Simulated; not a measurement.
MnIr: the effect of functional

MnIr:

```xyz
2
Lattice="2.7439 0.0000 0.0000 0.0000 2.7439 0.0000 0.0000 0.0000 3.6671" Properties=species:S:1:pos:R:3 pbc="T T T"
Ir    0.0000    0.0000    0.0000
Mn    1.3720    1.3720    1.8336
```

The cell isn't the ideal one: volume scaled by 1.02.

Alike in all runs:

```yaml
Program: an electronic-structure code
Task: single point
Potentials_or_basis: all-electron LAPW, scalar-relativistic
Cutoff: 276 eV (chosen from the basis error)
Basis_error_allowed: 0.001 eV/atom
k_mesh: 10 × 10 × 7
Occupations: fermi-dirac, width 0.05 eV
Spin: collinear spin, ferromagnetic start
Starting_moments: "[0.6, 4.0] μB"
```

| functional | pressure (GPa) | moment (μB) |
| --- | --- | --- |
| LDA | -31.1 | 1.47 |
| PBEsol | ? | ? |
| r2SCAN | 0.3 | 3.24 |

What does the run with functional PBEsol give?

Pressure -14.3 GPa; moment 2.59 μB.

Caveats: the starting moments weren't kept.

Wall-clock times with 2 atoms in the input: LDA single point, 33 s; r2SCAN single point, 56 s; PBEsol single point, 89 s. They ran on 2 threads of Arm Neoverse V2. This isn't a like-for-like benchmark. The hosts were shared with other jobs. The program was a development build.
